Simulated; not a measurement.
Relaxed bulk Na2S:

```
CELL_PARAMETERS angstrom
0.00000 3.25081 3.25081
3.25081 0.00000 3.25081
3.25081 3.25081 0.00000
ATOMIC_POSITIONS crystal
Na 0.25000 0.25000 0.25000
Na 0.75000 0.75000 0.75000
S 0.00000 0.00000 0.00000
```

Miller indices refer to the conventional cell of Fm-3m (No. 225), a = 6.502 Å, b = 6.502 Å, c = 6.502 Å, α = 90.00°, β = 90.00°, γ = 90.00°. The bulk's gap is 2.43 eV.

The calculation used DFT PBEsol, scalar-relativistic, plane waves, PAW. Cutoff 420 eV, Gaussian smearing of 0.05 eV, no spin polarisation. A dipole correction acts along the normal.

A relaxed slab with low-index faces, about a nanometre thick, has these properties:

```json
{
 "Surface energy (mean of both faces)": "0.27 J/m²",
 "Gap of the slab on the mesh": "2.43 eV",
 "Bulk valence band top under the vacuum level": "4.06 eV",
 "Bulk conduction band bottom under the vacuum level": "1.64 eV"
}
```

(1) Which low-index plane was cut, and which atoms end it?

Answers

(1) The (111) plane, with Na in the top plane and Na in the bottom one as cut, before relaxation. The planes from bottom to top: Na, S, Na, Na, S, Na, Na, S, Na.

Timing: 4 of the runs behind this (inputs of 3 to 9 atoms) took 2.7 to 41 s of wall time each, on one thread of AMD EPYC 7R43 (Zen 3) or Arm Neoverse V2 (where recorded). Some hosts were shared, and the program was a development build.
